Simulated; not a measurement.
(110) slab cut from the bulk of TaRu, P4/mmm (No. 123); the slab's formula is TaRu:

```
CELL_PARAMETERS angstrom
3.38723 0.00000 0.00000
0.00000 4.27581 0.00000
0.00000 0.00000 25.68953
ATOMIC_POSITIONS crystal
Ta 0.50000 0.00000 0.29195
Ru 0.00000 0.50000 0.29195
Ta 0.50000 0.50000 0.37517
Ru 0.00000 0.00000 0.37517
Ta 0.50000 0.00000 0.45839
Ru 0.00000 0.50000 0.45839
Ta 0.50000 0.50000 0.54161
Ru 0.00000 0.00000 0.54161
Ta 0.50000 0.00000 0.62483
Ru 0.00000 0.50000 0.62483
Ta 0.50000 0.50000 0.70805
Ru 0.00000 0.00000 0.70805
```

All numbers below come from DFT PBEsol, scalar-relativistic, plane waves, PAW. Plane waves to 420 eV, a k mesh through Γ of 10×8×1 on the computed 12-atom cell and Gaussian smearing (0.10 eV); no spin polarisation. A dipole correction removes the field between periodic images along c.

Question: What forces act on the atoms?

Answer:
| atom | Fx (eV/Å) | Fy (eV/Å) | Fz (eV/Å) |
| --- | --- | --- | --- |
| Ta1 | 0.000 | 0.000 | -0.180 |
| Ru2 | 0.000 | 0.000 | 1.143 |
| Ta3 | 0.000 | 0.000 | -0.714 |
| Ru4 | 0.000 | 0.000 | -0.326 |
| Ta5 | 0.000 | 0.000 | -0.028 |
| Ru6 | 0.000 | 0.000 | 0.052 |
| Ta7 | 0.000 | 0.000 | 0.028 |
| Ru8 | 0.000 | 0.000 | -0.052 |
| Ta9 | 0.000 | 0.000 | 0.714 |
| Ru10 | 0.000 | 0.000 | 0.326 |
| Ta11 | 0.000 | 0.000 | 0.180 |
| Ru12 | 0.000 | 0.000 | -1.143 |

Spin–orbit coupling is left out, which can shift energies with elements as heavy as these.

Cost: 1 run of about 3.2 core-minutes, on Intel Xeon Platinum 8488C (Sapphire Rapids) (shared hosts).